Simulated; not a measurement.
**17O NMR of the central transition in ZnH₂O₂**

Cell: a structure deposited in the COD whose atoms were relaxed with PBE, the cell held.

Space group P2_12_12_1 (No. 19); a = 4.9085, b = 5.1464, c = 8.4880 Å.

```csv
site,Wyckoff,site symmetry,x,y,z
Zn,4a,1,0.0735,0.6459,0.6239
H5,4a,1,0.4691,0.3607,0.8402
H9,4a,1,0.2489,0.8216,0.1538
O13,4a,1,0.1178,0.1137,0.0809
O17,4a,1,0.1808,0.3173,0.7249
```

One atom of each set is listed.

The numbers come from a DFT calculation (PBE, plane waves and PAW, scalar-relativistic, 420 eV cutoff, Γ-centred 5×4×3 k-points, Fermi–Dirac smearing 0.02 eV).

17O has I = 5/2 and Q = -25.58 mb (Pyykkö 2018); at 11.7 T its Larmor frequency is ν₀ = 67.6 MHz. Only the quadrupole interaction is simulated: positions count from each site's isotropic chemical shift, and J coupling is left out, as are shift anisotropy and dipolar coupling, which fast spinning averages.

(1) Give C_Q, η, the quadrupolar product P_Q = |C_Q|(1 + η²/3)^½, the second-order isotropic shift and the breadth of the pattern (fast magic-angle spinning) for each O site.

## Answers

(1) 

```
site                                             first shell  C_Q (MHz)     η  P_Q (MHz)  δ_QIS (ppm)  breadth (kHz)
 O13  1 H at 1.00 Å, 2 Zn at 1.98–1.99 Å; also 1 H at 1.75 Å      -4.60  0.90       5.18        -35.3           5.32
 O17  1 H at 1.00 Å, 2 Zn at 1.97–2.00 Å; also 1 H at 1.73 Å      -4.95  0.91       5.60        -41.2           6.19
```

δ_QIS = −(ν_Q²/30ν₀²)[I(I+1) − 3/4](1 + η²/3) × 10⁶ ppm with ν_Q = 3|C_Q|/[2I(2I−1)]; it falls as 1/B₀² in ppm, and the breadth as 1/B₀ in kHz.

The relaxation (6 steps) took 5.9 min of wall time (5.9 min of CPU time) and 0.72 GiB at its peak, on 1 thread of AMD EPYC 7571 (x86_64; 44 cores open to the job, memory cap 3.0 GiB, no GPU), a shared host with a load of 0.9 a core.
